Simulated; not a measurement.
Calculated H-2 nuclear quadrupole resonance for CaPH3O4

Cell: a COD entry, ions relaxed with PBE at fixed cell.

```
Ca H P O
1.0
     7.70910    0.00000    0.00000
     0.00000    6.72120    0.00000
    -2.70463    0.00000    7.48451
Ca H P O
4 12 4 16
Direct
  0.38996 0.37192 0.14866
  0.61004 0.87192 0.35134
  0.61004 0.62808 0.85134
  0.38996 0.12808 0.64866
  0.18761 0.44574 0.77868
  0.81239 0.94574 0.72132
  0.81239 0.55426 0.22132
  0.18761 0.05426 0.27868
  0.88735 0.27197 0.50815
  0.11265 0.77197 0.99185
  0.11265 0.72803 0.49185
  0.88735 0.22803 0.00815
  0.00367 0.41876 0.82116
  0.99633 0.91876 0.67884
  0.99633 0.58124 0.17884
  0.00367 0.08124 0.32116
  0.72498 0.36563 0.51076
  0.27502 0.86563 0.98924
  0.27502 0.63437 0.48924
  0.72498 0.13437 0.01076
  0.67619 0.52540 0.36103
  0.32381 0.02540 0.13897
  0.32381 0.47460 0.63897
  0.67619 0.97460 0.86103
  0.76618 0.44741 0.69984
  0.23382 0.94741 0.80016
  0.23382 0.55259 0.30016
  0.76618 0.05259 0.19984
  0.13946 0.40442 0.87374
  0.86054 0.90442 0.62626
  0.86054 0.59558 0.12626
  0.13946 0.09558 0.37374
  0.56677 0.20893 0.45790
  0.43323 0.70893 0.04210
  0.43323 0.79107 0.54210
  0.56677 0.29107 0.95790
```

Atoms are numbered from 1 in the order listed; like atoms form one site, named after its first atom.

Method: Kohn–Sham DFT, PBE, plane waves and PAW, scalar-relativistic, 420 eV cutoff, Γ-centred 3×4×3 k-points, Fermi–Dirac smearing 0.02 eV.

H-2: I = 1, Q = 2.858 mb (year-2017 value). Static lattice, zero field.

Q: At which frequencies do the H-2 NQR lines lie?

A: For I = 1 the lines are ν± = (3/4)|C_Q|(1 ± η/3) and ν₀ = |C_Q|η/2.

```csv
site,atoms,V_zz (10²¹ V/m²),C_Q (MHz),η,line frequencies (MHz)
H5,"5, 6, 7, 8",3.28,0.227,0.14,"0.0157, 0.162, 0.178"
H9,"9, 10, 11, 12",1.69,0.117,0.02,"0.00105, 0.0869, 0.0879"
H13,"13, 14, 15, 16",3.19,0.221,0.14,"0.0156, 0.158, 0.173"
```

At H5 and H13 V_zz points along its bond to O (within 2°) in each case. At H9 V_zz points along its bond to P (within 1°).

The lattice is static: at room temperature water may turn and average the couplings of its hydrogen. The entry's hydrogen positions were far off; the other atoms hardly move on relaxation.

The run behind this (36 atoms in its input) needed 3.9 min on one thread of Intel Xeon Platinum 8559C (Emerald Rapids). Launch command: `dft run input.yaml --threads 1 --pin off --max-ram 3072MiB --backend cpu --events-out ev --progress --plain --runs-dir out`. The host was shared, so the time is rough. The program was a development build.
